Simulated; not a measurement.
The system is TiAu.

```
Au Ti
1.0
     2.98648    0.00000    0.00000
    -1.49324    2.58636    0.00000
     0.00000    0.00000    4.55402
Au Ti
1 1
Cartesian
  0.0000 1.7242 2.2770
  0.0000 0.0000 0.0000
```

Measurements of this composition are mostly on another form, of space group No. 51.

Program: an electronic-structure code. Alike in all runs: cell as given; basis error allowed 0.001 eV/atom.

Q: Order these runs on this cell by their pressure, lowest first.
A. level RPBE; potentials or basis all-electron LAPW, scalar-relativistic; spin off; k mesh 10 × 10 × 6; cutoff (eV) 238; smearing gaussian 0.05 eV
B. level RPBE+D4; potentials or basis all-electron LAPW, relativistic spinors; spin SOC, no magnetisation; k mesh 7 × 7 × 5; cutoff (eV) 240; smearing methfessel-paxton 0.2 eV
C. level PBEsol; potentials or basis all-electron LAPW, scalar-relativistic; spin off; k mesh 10 × 10 × 6; cutoff (eV) 238; smearing gaussian 0.1 eV
D. level LDA+U; potentials or basis all-electron LAPW, scalar-relativistic; spin off; U Au d U = 6 eV, Ti d U = 8 eV; k mesh 10 × 10 × 6; cutoff (eV) 237; smearing methfessel-paxton 0.2 eV

A: C (-7.3 GPa), B (-5.0 GPa), A (2.2 GPa), D (8.7 GPa).

Caveats: U is the effective U less J, on atomic orbitals that reach past the spheres (some runs); U without spin polarisation on a metal has little footing (some runs); the U is typed as a test and isn't derived for this compound (some runs); the k mesh is thin for a metal, which can move the energy by tens of meV per atom (some runs); pairwise dispersion overbinds metals, which lowers pressure and volume (some runs).

Runs at the PBE level aren't shown here.

Wall time of the runs with 2 atoms in the input: PBEsol single point, 34 s; RPBE single point, 37 s; LDA+U band structure, 61 s; RPBE+D4 band structure with spin-orbit coupling, 3 min. They ran on one thread of Arm Neoverse V2. Launch command: `dft run input.yaml --threads 1 --pin off --max-ram 3072MiB --backend cpu --events-out ev --progress --plain --runs-dir out`. This isn't a like-for-like benchmark. The hosts were shared, so the times are rough. The program was a development build.
